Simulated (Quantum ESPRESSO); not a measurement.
# LiH (Fm-3m): a volume series of phonon spectra, part 3 of 8

Wanted: mode Grüneisen parameters of LiH and a free-energy fit over volumes.

Experimental results on record:
- heat capacity C_P per formula unit 28.1 J/mol/K and bulk modulus 33.7 GPa near room temperature (given in “High-Throughput Prediction of Finite-Temperature Properties using the Quasi-Harmonic Approximation”, 2016, arXiv:1603.06924)

Quantum ESPRESSO 7.5; DFT LDA, scalar-relativistic, plane waves, GBRV ultrasoft pseudopotentials.

So far. Step 2 (A first coarse run): The start is under -4.2 GPa at this level and looks like an insulator or semiconductor on this mesh. Step 3 (Relaxation): After the last step pw.x solved the final cell once more on a basis chosen for it, which moves the energy without moving the atoms.

The database entry behind the starting cell differs from later determinations by our own check (the deuteride, about 0.2 % short), so it need not match the best structure at ambient conditions.

**4. Ground state at this cell**

A tight ground state at this cell gives the energy of this member; its pressure is the stress at this cutoff, which can carry an offset from the finite basis.

The input, scf.in:

```
 &control
    calculation='scf',
    prefix='x',
    outdir='./tmp',
    pseudo_dir='./pseudo',
    tprnfor=.true.,
    tstress=.true.,
 /
 &system
    ibrav=0,
    nat=2,
    ntyp=2,
    ecutwfc=34.0,
    ecutrho=204.0,
    occupations='fixed',
    nbnd=4,
 /
 &electrons
    conv_thr=1.0d-12,
    mixing_beta=0.7,
    electron_maxstep=100,
 /
ATOMIC_SPECIES
 Li      6.9400  Li.upf
 H       1.0080  H.upf
CELL_PARAMETERS angstrom
     0.000000000    1.954798214    1.954798214
     1.954798214    0.000000000    1.954798214
     1.954798214    1.954798214    0.000000000
ATOMIC_POSITIONS crystal
 Li     0.000000000   0.000000000   0.000000000
 H      0.500000000   0.500000000   0.500000000
K_POINTS automatic
 12 12 12 0 0 0
```

On the command line:

```bash
$ OMP_NUM_THREADS=1 mpirun -n 8 pw.x -nk 8 -in scf.in > scf.out
```

The log of the run:

```text
[banner, memory and clock lines left out]
Program PWSCF v.7.5

     Message from routine setup:
     using ibrav=0 with symmetry is DISCOURAGED, use correct ibrav instead

     G-vector sticks info

     bravais-lattice index     =            0
     lattice parameter (alat)  =       5.2242  a.u.
     unit-cell volume          =     100.8167 (a.u.)^3
     number of atoms/cell      =            2
     number of atomic types    =            2
     number of electrons       =         4.00
     number of Kohn-Sham states=            4
     kinetic-energy cutoff     =      34.0000  Ry
     charge density cutoff     =     204.0000  Ry
     scf convergence threshold =      1.0E-12
     mixing beta               =       0.7000
     number of iterations used =            8  plain     mixing
     Exchange-correlation=  SLA  PZ   NOGX NOGC
                           (   1   1   0   0   0   0   0)

     celldm(1)=   5.224152  celldm(2)=   0.000000  celldm(3)=   0.000000
     celldm(4)=   0.000000  celldm(5)=   0.000000  celldm(6)=   0.000000

     crystal axes: (cart. coord. in units of alat)
               a(1) = (   0.000000   0.707107   0.707107 )
               a(2) = (   0.707107   0.000000   0.707107 )
               a(3) = (   0.707107   0.707107   0.000000 )

     reciprocal axes: (cart. coord. in units 2 pi/alat)
               b(1) = ( -0.707107  0.707107  0.707107 )
               b(2) = (  0.707107 -0.707107  0.707107 )
               b(3) = (  0.707107  0.707107 -0.707107 )

     PseudoPot. # 1 for Li read from file:
     ./pseudo/Li.upf
     Pseudo is Ultrasoft, Zval =  3.0
     Using radial grid of  751 points,  5 beta functions with:
                l(1) =   0
                l(2) =   0
                l(3) =   0
                l(4) =   1
                l(5) =   1
     Q(r) pseudized with 10 coefficients,  rinner =    1.150   1.150   1.150

     PseudoPot. # 2 for H  read from file:
     ./pseudo/H.upf
     Pseudo is Ultrasoft, Zval =  1.0
     Using radial grid of  615 points,  2 beta functions with:
                l(1) =   0
                l(2) =   0
     Q(r) pseudized with  8 coefficients,  rinner =    0.700

     atomic species   valence    mass     pseudopotential
     Li                3.00     6.94000     Li( 1.00)
     H                 1.00     1.00800     H ( 1.00)

     48 Sym. Ops., with inversion, found

   Cartesian axes

     site n.     atom                  positions (alat units)
         1        Li     tau(   1) = (   0.0000000   0.0000000   0.0000000  )
         2        H      tau(   2) = (   0.7071068   0.7071068   0.7071068  )

     number of k points=    72
                       cart. coord. in units 2pi/alat
        k(    1) = (   0.0000000   0.0000000   0.0000000), wk =   0.0011574
        k(    2) = (   0.0589256   0.0589256  -0.0589256), wk =   0.0092593
        k(    3) = (   0.1178511   0.1178511  -0.1178511), wk =   0.0092593
        k(    4) = (   0.1767767   0.1767767  -0.1767767), wk =   0.0092593
        k(    5) = (   0.2357023   0.2357023  -0.2357023), wk =   0.0092593
        k(    6) = (   0.2946278   0.2946278  -0.2946278), wk =   0.0092593
        k(    7) = (  -0.3535534  -0.3535534   0.3535534), wk =   0.0046296
        k(    8) = (   0.1178511   0.0000000  -0.0000000), wk =   0.0069444
        k(    9) = (   0.1767767   0.0589256  -0.0589256), wk =   0.0277778
        k(   10) = (   0.2357023   0.1178511  -0.1178511), wk =   0.0277778
        k(   11) = (   0.2946278   0.1767767  -0.1767767), wk =   0.0277778
        k(   12) = (   0.3535534   0.2357023  -0.2357023), wk =   0.0277778
        k(   13) = (  -0.2946278  -0.4124790   0.4124790), wk =   0.0277778
        k(   14) = (  -0.2357023  -0.3535534   0.3535534), wk =   0.0277778
        k(   15) = (  -0.1767767  -0.2946278   0.2946278), wk =   0.0277778
        k(   16) = (  -0.1178511  -0.2357023   0.2357023), wk =   0.0277778
[...]
k(   65) = (  -0.2357023  -0.4714045   0.7071068), wk =   0.0277778
        k(   66) = (  -0.1767767  -0.4124790   0.6481812), wk =   0.0555556
        k(   67) = (  -0.1178511  -0.3535534   0.5892557), wk =   0.0277778
        k(   68) = (  -0.1178511  -0.4714045   0.7071068), wk =   0.0277778
        k(   69) = (  -0.0589256  -0.4124790   0.6481812), wk =   0.0555556
        k(   70) = (   0.0000000  -0.3535534   0.5892557), wk =   0.0277778
        k(   71) = (  -0.7071068   0.2357023   0.0000000), wk =   0.0138889
        k(   72) = (  -0.7071068   0.3535534   0.0000000), wk =   0.0069444

     Dense  grid:     4957 G-vectors     FFT dimensions: (  24,  24,  24)

     Smooth grid:     2733 G-vectors     FFT dimensions: (  20,  20,  20)

     Initial potential from superposition of free atoms

     starting charge       3.5492, renormalised to       4.0000
     Starting wfcs are    6 randomized atomic wfcs

     per-process dynamical memory:     8.7 Mb

     Self-consistent Calculation

     iteration #  1     ecut=    34.00 Ry     beta= 0.70
     Davidson diagonalization with overlap
     ethr =  1.00E-02,  avg # of iterations =  2.7

     total energy              =     -15.49613594 Ry
     estimated scf accuracy    <       0.15114773 Ry

     iteration #  2     ecut=    34.00 Ry     beta= 0.70
     Davidson diagonalization with overlap
     ethr =  3.78E-03,  avg # of iterations =  1.1

     total energy              =     -15.51184539 Ry
     estimated scf accuracy    <       0.00338979 Ry

     iteration #  3     ecut=    34.00 Ry     beta= 0.70
     Davidson diagonalization with overlap
     ethr =  8.47E-05,  avg # of iterations =  2.5

     total energy              =     -15.51344057 Ry
     estimated scf accuracy    <       0.00009497 Ry

     iteration #  4     ecut=    34.00 Ry     beta= 0.70
     Davidson diagonalization with overlap
     ethr =  2.37E-06,  avg # of iterations =  3.4

     total energy              =     -15.51346368 Ry
     estimated scf accuracy    <       0.00000126 Ry

     iteration #  5     ecut=    34.00 Ry     beta= 0.70
     Davidson diagonalization with overlap
     ethr =  3.14E-08,  avg # of iterations =  2.7

     total energy              =     -15.51346452 Ry
     estimated scf accuracy    <       0.00000004 Ry

     iteration #  6     ecut=    34.00 Ry     beta= 0.70
     Davidson diagonalization with overlap
     ethr =  1.07E-09,  avg # of iterations =  1.9

     total energy              =     -15.51346453 Ry
     estimated scf accuracy    <          1.1E-09 Ry

     iteration #  7     ecut=    34.00 Ry     beta= 0.70
     Davidson diagonalization with overlap
     ethr =  2.70E-11,  avg # of iterations =  2.3

     total energy              =     -15.51346453 Ry
     estimated scf accuracy    <          4.1E-10 Ry

     iteration #  8     ecut=    34.00 Ry     beta= 0.70
     Davidson diagonalization with overlap
     ethr =  1.03E-11,  avg # of iterations =  1.2

     total energy              =     -15.51346453 Ry
     estimated scf accuracy    <          6.9E-12 Ry

     iteration #  9     ecut=    34.00 Ry     beta= 0.70
     Davidson diagonalization with overlap
     ethr =  1.73E-13,  avg # of iterations =  2.5

     End of self-consistent calculation

          k = 0.0000 0.0000 0.0000 (   331 PWs)   bands (ev):

   -42.3568  -4.8145  18.1556  19.1943

          k = 0.0589 0.0589-0.0589 (   332 PWs)   bands (ev):

   -42.3522  -4.6910  16.7458  18.6966

          k = 0.1179 0.1179-0.1179 (   332 PWs)   bands (ev):

   -42.3393  -4.3257  13.8372  17.7170

          k = 0.1768 0.1768-0.1768 (   332 PWs)   bands (ev):

   -42.3218  -3.7409  10.8801  16.7140

          k = 0.2357 0.2357-0.2357 (   344 PWs)   bands (ev):

   -42.3047  -3.0032   8.3462  15.9022

          k = 0.2946 0.2946-0.2946 (   338 PWs)   bands (ev):

   -42.2918  -2.2913   6.5293  15.3847

          k =-0.3536-0.3536 0.3536 (   344 PWs)   bands (ev):

   -42.2872  -1.9672   5.8331  15.2078

          k = 0.1179 0.0000-0.0000 (   335 PWs)   bands (ev):

   -42.3507  -4.6483  17.0275  17.8928

          k = 0.1768 0.0589-0.0589 (   331 PWs)   bands (ev):

   -42.3405  -4.3586  14.8324  17.0311

          k = 0.2357 0.1179-0.1179 (   335 PWs)   bands (ev):

   -42.3247  -3.8365  11.8619  16.0221

          k = 0.2946 0.1768-0.1768 (   336 PWs)   bands (ev):

   -42.3073  -3.1280   9.1580  15.0940

          k = 0.3536 0.2357-0.2357 (   337 PWs)   bands (ev):

   -42.2931  -2.3637   7.0556  14.3978

          k =-0.2946-0.4125 0.4125 (   340 PWs)   bands (ev):

   -42.2858  -1.8529   5.9281  13.9910

          k =-0.2357-0.3536 0.3536 (   342 PWs)   bands (ev):

   -42.2873  -1.9709   6.1719  13.8845

          k =-0.1768-0.2946 0.2946 (   340 PWs)   bands (ev):

   -42.2973  -2.6161   7.6825  14.0614

          k =-0.1179-0.2357 0.2357 (   339 PWs)   bands (ev):

   -42.3132  -3.3855  10.0273  14.4940

          k =-0.0589-0.1768 0.1768 (   330 PWs)   bands (ev):

[...]
k =-0.0000-0.1179 0.1179 (   333 PWs)   bands (ev):

[...]
k = 0.2357 0.0000-0.0000 (   335 PWs)   bands (ev):

[...]
k = 0.2946 0.0589-0.0589 (   334 PWs)   bands (ev):

[...]
k = 0.3536 0.1179-0.1179 (   335 PWs)   bands (ev):

[...]
k = 0.4125 0.1768-0.1768 (   334 PWs)   bands (ev):

[...]
k =-0.2357-0.4714 0.4714 (   335 PWs)   bands (ev):

[...]
k =-0.1768-0.4125 0.4125 (   341 PWs)   bands (ev):

[...]
k =-0.1179-0.3536 0.3536 (   336 PWs)   bands (ev):

[...]
k =-0.0589-0.2946 0.2946 (   332 PWs)   bands (ev):

[...]
k = 0.0000-0.2357 0.2357 (   331 PWs)   bands (ev):

[...]
k = 0.3536 0.0000 0.0000 (   343 PWs)   bands (ev):

[...]
k = 0.4125 0.0589-0.0589 (   333 PWs)   bands (ev):

[...]
k = 0.4714 0.1179-0.1179 (   336 PWs)   bands (ev):

[...]
k =-0.1768-0.5303 0.5303 (   338 PWs)   bands (ev):

[...]
k =-0.1179-0.4714 0.4714 (   346 PWs)   bands (ev):

[...]
k =-0.0589-0.4125 0.4125 (   339 PWs)   bands (ev):

[...]
k = 0.0000-0.3536 0.3536 (   339 PWs)   bands (ev):

[...]
k = 0.4714 0.0000-0.0000 (   323 PWs)   bands (ev):

[...]
k = 0.5303 0.0589-0.0589 (   333 PWs)   bands (ev):

[...]
k =-0.1179-0.5893 0.5893 (   338 PWs)   bands (ev):

[...]
k =-0.0589-0.5303 0.5303 (   341 PWs)   bands (ev):

[...]
k = 0.5893 0.0000-0.0000 (   335 PWs)   bands (ev):

[...]
k = 0.0000-0.5893 0.5893 (   335 PWs)   bands (ev):

[...]
k =-0.7071 0.0000 0.0000 (   342 PWs)   bands (ev):

[...]
k = 0.2357 0.1179 0.0000 (   334 PWs)   bands (ev):

[...]
k = 0.2946 0.1768-0.0589 (   334 PWs)   bands (ev):

[...]
k = 0.3536 0.2357-0.1179 (   332 PWs)   bands (ev):

[...]
k = 0.3536 0.1179 0.0000 (   335 PWs)   bands (ev):

[...]
k = 0.4125 0.1768-0.0589 (   335 PWs)   bands (ev):

[...]
k = 0.0000-0.2357 0.3536 (   332 PWs)   bands (ev):

[...]
k = 0.4714 0.1179-0.0000 (   332 PWs)   bands (ev):

[...]
k =-0.1179-0.5893 0.7071 (   332 PWs)   bands (ev):

[...]
k =-0.0589-0.5303 0.6482 (   341 PWs)   bands (ev):

[...]
k =-0.0000-0.4714 0.5893 (   339 PWs)   bands (ev):

[...]
k =-0.7071 0.1179-0.0000 (   336 PWs)   bands (ev):

[...]
k =-0.2357-0.4714 0.7071 (   334 PWs)   bands (ev):

   -42.2823  -1.5334   8.2412   8.8729

          k =-0.1768-0.4125 0.6482 (   339 PWs)   bands (ev):

   -42.2741  -0.6905   6.6838   8.1402

          k =-0.1179-0.3536 0.5893 (   346 PWs)   bands (ev):

   -42.2712  -0.2794   5.9421   7.9770

          k =-0.1179-0.4714 0.7071 (   345 PWs)   bands (ev):

   -42.2704  -0.1202   5.9103   8.0741

          k =-0.0589-0.4125 0.6482 (   340 PWs)   bands (ev):

   -42.2672   0.4128   5.5369   7.0947

          k = 0.0000-0.3536 0.5893 (   343 PWs)   bands (ev):

   -42.2686   0.1208   6.2349   6.7777

          k =-0.7071 0.2357 0.0000 (   344 PWs)   bands (ev):

   -42.2660   0.7962   4.6356   7.8072

          k =-0.7071 0.3536 0.0000 (   328 PWs)   bands (ev):

   -42.2654   0.7242   5.9673   5.9673

     highest occupied, lowest unoccupied level (ev):     1.0255    3.5642

!    total energy              =     -15.51346453 Ry
     estimated scf accuracy    <          4.5E-13 Ry

     The total energy is the sum of the following terms:
     one-electron contribution =      -7.66768994 Ry
     hartree contribution      =       3.19890590 Ry
     xc contribution           =      -3.95391889 Ry
     ewald contribution        =      -7.09076159 Ry

     convergence has been achieved in   9 iterations

     Forces acting on atoms (cartesian axes, Ry/au):

     atom    1 type  1   force =    -0.00000000   -0.00000000    0.00000000
     atom    2 type  2   force =     0.00000000    0.00000000   -0.00000000

     Total force =     0.000000     Total SCF correction =     0.000000

     Computing stress (Cartesian axis) and pressure

          total   stress  (Ry/bohr**3)                   (kbar)     P=       -1.61
  -0.00001092   0.00000000   0.00000000           -1.61        0.00        0.00
   0.00000000  -0.00001092   0.00000000            0.00       -1.61        0.00
   0.00000000   0.00000000  -0.00001092            0.00        0.00       -1.61

     XML data file, charge density, pseudopotentials, collected wavefunctions
```

Wall time 0.86 s (8 MPI ranks of Arm Neoverse V2, shared host).

This step gave:

```
pressure : -0.161 GPa
```

On a basis chosen for the relaxed cell the pressure is -0.16 GPa; this rest, from the change of basis and mesh, shifts the reference volume slightly, and the fit over volumes finds the true minimum.

[end of part 3 of 8]

[Logs are printed without paths, hosts, clocks, repeated set-up lines and the standing remarks that a program may print on its own settings, such as how far it seeks lower states.]

[Hosts, paths, dates, database ids (printed as entryN), source tags and the programs' standing remarks are cut or masked in the printed files.]

[A step with changed settings may run another functional than the one named; its input shows which.]

[Of the runs on displaced cells, only some may be shown.]
